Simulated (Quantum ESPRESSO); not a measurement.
## InAs under changes of volume

One of the cells (28.529 Å³/atom); the others are scaled copies at fixed shape and fractional positions:

```
CELL_PARAMETERS angstrom
4.31140 0.00000 0.00000
-2.15570 3.73378 0.00000
0.00000 0.00000 7.08879
ATOMIC_POSITIONS crystal
In 0.33333 0.66667 0.00059
In 0.66667 0.33333 0.50059
As 0.33333 0.66667 0.37491
As 0.66667 0.33333 0.87491
```

Measurements of this composition are mostly on another form, of space group No. 216.

* Program: Quantum ESPRESSO 7.5
* Functional: LDA
* Potentials or basis: GBRV 1.5 LDA
* Cutoff: 762 eV
* Density cutoff: 6095 eV
* k mesh: 7 × 7 × 4
* Occupations: fermi-dirac, width 0.05 eV
* Spin: no spin polarisation

```tsv
volume (Å³/atom)	energy over the lowest point (meV/atom)	pressure (GPa)
26.817	2.57	1.3
27.387	0.00	-0.1
27.958	1.93	-1.3
28.529	7.82	-2.3
29.099	17.28	-3.2
29.670	29.83	-4.1
30.240	?	?
```

Q: What does the run at 30.240 Å³/atom give?

A: Energy over the lowest point 45.17 meV/atom; pressure -4.8 GPa.

Worked out: A Birch-Murnaghan fit of order 3 (a polynomial in V^(-2/3)) to the other rows has its minimum at 27.42 Å³/atom with B0 = V·E''(V) = 60 GPa and B' = 4.8 at fixed shape and positions, which overstates the stiffness. It gives 45.14 meV/atom at 30.240 Å³/atom, against the run's 45.17, and -dE/dV = -4.7 GPa, against -4.8.

Energies are extrapolated to zero smearing.

Cost: 7 timed runs behind this (LDA single point; inputs of 4 atoms) took 35 to 45 s of wall time each (median 39 s), on 2 MPI ranks of AMD EPYC 7R43 (Zen 3). Launch command: `OMP_NUM_THREADS=1 mpirun -n 2 pw.x -nk 2 -in pw.in > pw.out`. The hosts were shared with other jobs.
